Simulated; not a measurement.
NbC, space group P6_3/mmc: an equation of state with a fit, run with the DFT code, driven from Python.

Script `eos.py`:
```python
"""Bulk modulus of NbC from an E(V) curve."""

import logging
import sys

import dft as az
import numpy as np

logging.basicConfig(stream=sys.stdout, format="%(levelname)s:%(name)s:%(message)s")
logger = logging.getLogger("dft_job")
logger.setLevel(logging.INFO)

VECTORS = np.array([
    [3.136174, 0.0, 0.0],
    [-1.568087, 2.716006, 0.0],
    [0.0, 0.0, 5.366184],
])
SITES = [
    ("Nb", (2 / 3, 1 / 3, 0.75)),
    ("Nb", (1 / 3, 2 / 3, 0.25)),
    ("C", (0.0, 0.0, 0.0)),
    ("C", (0.0, 0.0, 0.5)),
]


def on_lattice(cell):
    crystal = az.Crystal(lattice=az.Lattice.of(cell))
    for symbol, position in SITES:
        crystal = crystal.atom(symbol, position)
    return crystal


def main() -> None:
    # scale the volume, keep shape and fractions
    volumes, energies = [], []
    for scale in np.linspace(0.92, 1.08, 7):
        cell = VECTORS * scale ** (1 / 3)
        job = (
            on_lattice(cell).calculation()
            .functional("lda")
            .basis(630)
            .occupations("cold", width=0.01)
            .scf(max_iterations=100)
            .kpoints(8, 8, 5)
        )
        summary = job.run(threads=1).report
        volumes.append(abs(np.linalg.det(cell)) / len(SITES))
        energies.append(summary["free_energy_ev"] / len(SITES))
        logger.info(f"V = {volumes[-1]:8.4f} A^3/atom  F = {energies[-1]:.5f} eV/atom")

    # third-order Birch-Murnaghan: a cubic in V^(-2/3)
    x = np.array(volumes) ** (-2 / 3)
    poly = np.polynomial.Polynomial.fit(x, energies, 3).convert()
    roots = poly.deriv().roots()
    x0 = min((r.real for r in roots if abs(r.imag) < 1e-9 and poly.deriv(2)(r.real) > 0), key=lambda r: abs(r - x.mean()))
    v0 = x0 ** -1.5
    b0 = 4 / 9 * poly.deriv(2)(x0) * v0 ** (-7 / 3) * 160.21766
    b1 = 4 + 2 / 3 * x0 * poly.deriv(3)(x0) / poly.deriv(2)(x0)
    logger.info(f"V0 = {v0:.4f} A^3/atom, B0 = {b0:.1f} GPa, dB/dP = {b1:.2f}")


if __name__ == "__main__":
    main()
```

From its runs, with one value withheld:

| V (Å³/atom) | F less the lowest row shown (meV/atom) |
| --- | --- |
| 10.513 | ? |
| 10.818 | 0.00 |
| 11.122 | 8.78 |
| 11.427 | 32.76 |
| 11.732 | 69.90 |
| 12.037 | 118.33 |
| 12.341 | 176.53 |

What is the missing energy at 10.513 Å³ an atom?

A third-order Birch-Murnaghan fit, E = E0 + (9 V0 B0 / 16) [(t - 1)³ B' + (t - 1)² (6 - 4t)] with t = (V0/V)^(2/3), through the 6 rows shown gives V0 = 10.811 Å³, B0 = 329.8 GPa, B' = 4.28 and E0 = 0.00 meV. At V = 10.513 Å³, t = 1.01882, and the fit extrapolates to 8.88 meV. The run gave 8.81 meV, a miss of 0.07 meV.

Caveats:
- The settings weren't tested for convergence.
- Shape and fractional positions are held along the curve, so the bulk modulus is an upper value where they are free to relax.
- The mesh is modest for a metal, so energies can be off by several to tens of meV an atom and pressures by half a GPa or more; differences at equal mesh fare better.
- This cell is a computed structure, which may not be the phase found in nature.
- Wall time of the script: 13 s on 1 thread of Arm Neoverse V2 (shared host), peak memory 0.41 GiB.
